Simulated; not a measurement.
# SiC: a phonon run

Wanted: a converged phonon run for SiC, and a check of what comes out. The structure is shown as the input types it.

Method: DFT, PBEsol, PAW with the program's default frozen-core files, scalar-relativistic; harmonic phonons by finite displacements.

2 further runs of the same task are left out: 2 set aside as unsound or not needed.

**1. The system as given**

Symmetry: P6_3mc, No. 186, hexagonal system. The conventional cell has a = 3.096 Å, b = 3.096 Å, c = 5.081 Å, α = 90.00°, β = 90.00°, γ = 120.00°. Si (site symmetry 3m) is surrounded by 4 C at 1.90 to 1.91 Å. Around C (site symmetry 3m) lie 4 Si at 1.90 to 1.91 Å.

Coordinates:

```xyz
4
Lattice="3.0961 0.0000 0.0000 -1.5481 2.6813 0.0000 0.0000 0.0000 5.0810" Properties=species:S:1:pos:R:3 pbc="T T T"
Si    0.0000    1.7876    0.0232
Si    1.5481    0.8938    2.5636
C     0.0000    1.7876    1.9330
C     1.5481    0.8938    4.4735
```

**2. The run**

The input, input.yaml:

```yaml
crystal:
  lattice:
    - [3.09614138996, 0.0, 0.0]
    - [-1.54807069498, 2.68133709742, 0.0]
    - [0.0, 0.0, 5.08095933778]
  atoms:
    - { symbol: Si, position: [0.333333333333, 0.666666666667, 0.004559167847], spin: 2.0 }
    - { symbol: Si, position: [0.666666666667, 0.333333333333, 0.504559167847] }
    - { symbol: C, position: [0.333333333333, 0.666666666667, 0.380440832153] }
    - { symbol: C, position: [0.666666666667, 0.333333333333, 0.880440832153] }
kpoints:
  mp_grid: { grid: [8, 8, 4] }
scf:
  occupations: { method: fixed }
  max_iter: 60
hamiltonian:
  xc: pbesol
  pseudopotentials: { kind: paw }
phonons:
  supercell: [1, 1, 1]
```

On the command line:

```
> dft run input.yaml --threads 1 --pin off --max-ram 3072MiB --backend cpu --events-out ev --progress --plain --runs-dir out
```

The program printed:

```text
Error: inconsistent input (magnetization.spin_polarized): false but per-atom `spin:`, `per_species`, `initial_magnetization`, `magnetic_field`, or `spin_locking` is set
```

Wall time 0.05 s (1 thread of AMD EPYC 7R43 (Zen 3), shared host); peak memory 0.042 GiB.

**3. Diagnosis**

The run ended at the input check. The line that matters: «inconsistent input (magnetization.spin_polarized): false but per-atom `spin:`, `per_species`, `initial_magnetization`, `magnetic_field`, or `spin_locking` is set»

Starting moments are given, but spin polarisation is off.

Remedy: switch spin polarisation on, or remove the moments.

**4. Second try**

Besides the cure, the input differs in scf.max_iter.

Edit input.yaml of step 2 so:

```diff
@@ -6,3 +6,3 @@
   atoms:
-    - { symbol: Si, position: [0.333333333333, 0.666666666667, 0.004559167847], spin: 2.0 }
+    - { symbol: Si, position: [0.333333333333, 0.666666666667, 0.004559167847] }
     - { symbol: Si, position: [0.666666666667, 0.333333333333, 0.504559167847] }
@@ -14,3 +14,2 @@
   occupations: { method: fixed }
-  max_iter: 60
 hamiltonian:
```

On the command line:

```
> dft run input.yaml --threads 1 --pin off --max-ram 3072MiB --backend cpu --events-out ev --progress --plain --runs-dir out
```

The main lines of its log:

```text
[...]
Basis set: ecut = 420 eV, 809 PW (Γ), exchange–correlation on 48×48×72 points (8 copies of the dense FFT grid, shifted against one another)
[...]
k-points: 30 of 256 (time reversal used)
[...]
SCF iter   1: F=—  HF=-1737.404015 eV  |F-HF|=—  |Δ(HF+E_count)|=         —  Δρ=8.59e-3  dr2=3.82e-2  ethr=1.77e-3  ⟨swp⟩=4.3  Hψ=2075  notcnv=0  defer=60
preconditioner: auto → none  [insulator: Δε(μ)=2.296 eV  Ē_g=11.667 eV  n_scr=2 (ndim 8)  ℏωp=22.9 eV  f_vac=0.000  ε∞_Penn≈4.8]
SCF iter   2: F=—  HF=-1737.393562 eV  |F-HF|=—  |Δ(HF+E_count)|=   1.05e-2  Δρ=2.50e-3  dr2=2.21e-3  ethr=2.39e-4  ⟨swp⟩=2.7  Hψ=860  notcnv=0  defer=59
[...]
k-points: 78 of 256 (time reversal used)
[...]
SCF iter   4: F=—  HF=-1737.392866 eV  |F-HF|=—  |Δ(HF+E_count)|=  1.61e-11  Δρ=4.24e-7  dr2=8.93e-11  ethr=1.20e-12  ⟨swp⟩=2.6  Hψ=1490  notcnv=0  defer=96
SCF iter   5: F=-1737.392866 eV  HF=-1737.392866 eV  |F-HF|=1.59e-12  |Δ(HF+E_count)|=  1.96e-11  Δρ=1.14e-7  dr2=3.55e-12  ethr=1.00e-12  ⟨swp⟩=4.5  Hψ=4443  notcnv=0
[...]
SCF converged after 7 iterations
Free energy (F): -1737.392928 eV
[...]
E sigma→0 (E₀):  -1737.392928 eV
Fermi energy:    9.322768 eV
[...]
```

Run time: 16 s. Hardware: 1 thread of AMD EPYC 7R43 (Zen 3), shared host; peak memory 0.41 GiB.

**5. What came out**

| quantity | value |
| --- | --- |
| first try | refused |
| cause | moments without spin polarisation |
| second try | converged |
| energy (zero set by the potentials) | -1737.3929 eV |

In words: With the input mended the run converges.
